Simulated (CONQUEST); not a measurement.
Crystal: Pd.

```xyz
2
Lattice="2.7528 0.0000 0.0000 0.0000 2.7528 0.0000 0.0000 0.0000 3.8930" Properties=species:S:1:pos:R:3 pbc="T T T"
Pd    0.0000    0.0000    0.0000
Pd    1.3764    1.3764    1.9465
```

```yaml
Program: CONQUEST 1.3
Task: single point
Functional: PBE
Potentials_or_basis: PseudoDojo NC PBE, SZ, grid cutoff 120 Ha
k_mesh: 8 × 8 × 6
Occupations: fermi-dirac, width 0.05 eV
Spin: no spin polarisation
```

On this cell: pressure 26.5 GPa; largest force zero by symmetry; band gap on the k mesh none (metal or under the smearing width).

The same run follows on a disturbed copy (atoms of the box moved at random, drawn with an rms of 0.05 Å):

```
Pd
1.0
     2.75277    0.00000    0.00000
     0.00000    2.75277    0.00000
     0.00000    0.00000    3.89300
Pd
2
Direct
  0.00162 0.98348 0.98560
  0.51158 0.49727 0.49198
```

Question: What changes?

Answer: The energy (extrapolated to zero smearing) moves by +4.5 meV/atom; pressure 26.6 GPa; largest force 0.457 eV/Å; band gap on the k mesh none (metal or under the smearing width).

Forces in eV/Å, atoms in the order of the input:
```
Pd   0.154  0.214  0.362
Pd  -0.155 -0.213 -0.373
```

Caveats: the atomic basis is small; the basis of atomic orbitals isn't converged, which shifts pressures, moduli and gaps; so large a pressure means that the cell lies far from this level's equilibrium, or that cutoff or potentials fall short (some runs); the run breaks the cell's symmetry a little (some runs).

Run times: of two timed runs behind this (PBE single point), the shorter took 14 s of wall time and the longer 15 s, on one thread of Intel Xeon 6975P-C (Granite Rapids). Launch command: `Conquest`. The hosts were shared with other jobs, which can slow a run.
